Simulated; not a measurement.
All numbers below come from DFT PBE, scalar-relativistic, plane waves, PAW. Settings: cutoff 420 eV, Γ-centred meshes spaced at most about 0.3 Å⁻¹, and about 0.25 Å⁻¹ or finer for metals (2π included), Gaussian smearing. No spin polarisation.

Temperature and zero-point effects are left out.

**Question.** Order these relaxed structures of BiAu₂ by energy, lowest first, with the energy over the lowest of them.
A. Space group Fm-3m (No. 225), cubic, a = 6.782 Å. Around Bi lie 8 Au at 2.94 Å; Au is surrounded by 4 Bi at 2.94 Å and 6 Au at 3.39 Å.
B. Space group R-3m (No. 166), trigonal, a = 3.913 Å, c = 16.622 Å. Bi is surrounded by 6 Au at 2.96 Å; around Au lie 3 Au at 2.84 Å and 3 Bi at 2.96 Å.
C. Space group P6/mmm (No. 191), hexagonal, a = 9.433 Å, c = 5.378 Å. Bi has 4 Au at 2.69–2.72 Å; around Au on a site of symmetry mmm lie 2 Bi at 2.69 Å, 4 Au at 3.83 Å and 6 Au at 4.72 Å; Au on a site of symmetry -6m2 has 3 Bi at 2.72 Å; Au on a site of symmetry 6/mmm is surrounded by 6 Au at 4.72 Å, 2 Au at 5.38 Å and 12 Bi at 5.43 Å (long against the sum of covalent radii).

**Answer.** B (0 meV/atom), A (55 meV/atom), C (796 meV/atom). Forms: B cadmium chloride type, R-3m; A fluorite type, Fm-3m; C P6/mmm. Counting all near atoms (those within 1.25 times the shortest distance at each site; a plus sign parts nearer from farther groups; a slash parts the counts of unlike sites): B has Bi 6+2, Au 6; A has Bi 8, Au 4+6; C has Bi 4, Au 2/3/6+14. All come from invented guesses. The lowest form computed isn't among them: it has the cubic Laves (C15) type, space group Fd-3m (No. 227), 22.0 Å³/atom, is reached from a cell as deposited in COD and lies 114 meV/atom below the best shown. Even the lowest of the cells shown lies +0.06 eV/atom against the elements.

These runs have no spin–orbit coupling, which can matter for Au and Bi. Au stands nearly free of neighbours here, and without spin polarisation the energy of such atoms comes out too high. Cells relaxed within their symmetry can be saddle points. Some candidate types were left out of the draw beforehand, so a known form may be missing.
